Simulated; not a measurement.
Runs of the program on TaSe2. The structure is trigonal, space group P-3m1 (No. 164). The conventional cell has a = 3.510 Å, b = 3.510 Å, c = 6.600 Å, α = 90.00°, β = 90.00°, γ = 120.00°. Ta (site symmetry -3m) is surrounded by 6 Se at 2.60 Å. Se (site symmetry 3m) is surrounded by 3 Ta at 2.60 Å. The cell is a database's computed one.

```tsv
task	level	cell	k mesh	smearing	points for each segment of the path	mesh quality	gap on the mesh (eV)	pressure (GPa)	largest force (eV/Å)
band structure	PBE	as given	9 × 9 × 4	fermi-dirac 0.05 eV	14	not flagged	none	1.3	0.30
band structure	HSE06	as given	5 × 5 × 2	fermi-dirac 0.05 eV	4	coarse	none	(b)	0.11
relaxation of cell and atoms	PBE	relaxed	9 × 9 × 4	fermi-dirac 0.05 eV	-	not flagged	-	0.0	-
single point	PBE	as given	9 × 9 × 4	gaussian 0.011 eV	-	not flagged	none	(a)	0.31
```

Alike in all rows: potentials or basis built-in PAW; no spin polarisation; cutoff (eV) 420.

Task: Estimate the missing entries.

Result: (a) 1.2; (b) -0.8.

Caveats: some runs use coarse meshes; this functional lacks dispersion, which binds the layers, so the pressure and a relaxed spacing across them are unreliable; spin-orbit coupling is left out, which moves the levels of the heavy elements (some runs); the PAW data sets come from PBE, with cores solved anew for the run's functional, which leaves a small shift of forces and pressure (some runs); the thresholds are loose for stress (some runs); the plane-wave basis is chosen anew once the cell has moved, so the energies of steps on either side of that aren't comparable (some runs).

A k mesh can miss the band edges, and the runs leave out spin-orbit coupling on Se, Ta.

A gap of «none» marks a metal or a gap under the smearing width.

Wall-clock times with 3 atoms in the input: PBE band structure, 4.8 s; PBE single point, 6.5 s; PBE cell relaxation, 7.7 s; HSE06 band structure, 2 min. They ran on 2 threads of various Intel Xeon processors. Launch command: `dft run input.yaml --threads 2 --pin off --max-ram 5632MiB --backend cpu --events-out ev --progress --plain --runs-dir out`. Each time covers all that its run computed. The hosts were shared with other jobs. The program was a development build.
